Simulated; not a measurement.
Relaxing MgAu

These are results of DFT r2SCAN, scalar-relativistic, plane waves, PAW, not measurements. Settings: 500 eV cutoff, 14×14×14 k-mesh, Gaussian smearing of 0.10 eV, no spin polarisation.

What was changed: relaxed at -1 GPa.

Spin–orbit coupling is left out, which can shift energies with elements as heavy as these.

Command:

```bash
dft run input.yaml --threads 1 --pin off --max-ram 2560MiB --backend cpu --events-out ev --progress --plain --runs-dir out
```

Input:

```yaml
crystal:
  lattice:
    - [3.2820885735, 0.0, 0.0]
    - [0.0, 3.2820885735, 0.0]
    - [0.0, 0.0, 3.2820885735]
  atoms:
    - { symbol: Mg, position: [0.5, 0.5, 0.5] }
    - { symbol: Au, position: [0.0, 0.0, 0.0] }
basis:
  ecutwfc: 500
kpoints:
  mp_grid: { grid: [14, 14, 14] }
hamiltonian:
  xc: r2scan
scf:
  occupations: { method: gaussian, width: 0.1 }
output:
  forces: true
  stress: true
  eigenvalues: true
relax:
  adjacent_minimum: "off"
  f_tol: 0.008
  max_steps: 50
  cell: { stress_tol: 0.08, p_target: -1.0 }
```

F is the free energy. Steps run on the plane waves of an earlier cell, but the last one, and at times one on the way, on a freshly chosen basis, so a repeated geometry can differ a little in energy. The relaxation lowers the enthalpy F + PV at the target pressure, so F itself can rise.

Steps:

```csv
step,F − F(1) (eV),largest force component (eV/Å),V (Å³/atom),P (GPa)
1,0.0000,0.000,17.678,-0.89
2,0.0005,0.000,17.718,-1.09
3,0.0003,0.000,17.701,-1.00
4,0.0003,0.000,17.701,-1.00
```

Relaxed structure:

```cif
data_structure
_symmetry_space_group_name_H-M 'P 1'
_symmetry_Int_Tables_number 1
_cell_length_a 3.2835
_cell_length_b 3.2835
_cell_length_c 3.2835
_cell_angle_alpha 90.000
_cell_angle_beta 90.000
_cell_angle_gamma 90.000
_cell_volume 35.40
loop_
_atom_site_label
_atom_site_type_symbol
_atom_site_fract_x
_atom_site_fract_y
_atom_site_fract_z
_atom_site_occupancy
Mg1 Mg 0.50000 0.50000 0.50000 1
Au1 Au 0.00000 0.00000 0.00000 1
```

The structure is cubic, space group Pm-3m (No. 221). Conventional cell: a = 3.284 Å, b = 3.284 Å, c = 3.284 Å, α = 90.00°, β = 90.00°, γ = 90.00°. Mg (site symmetry m-3m) is surrounded by 8 Au at 2.84 Å. Au (site symmetry m-3m) is surrounded by 8 Mg at 2.84 Å.

The run converged. Time: 33 s on 1 thread of Arm Neoverse V1, on a shared host, peak memory 0.43 GiB.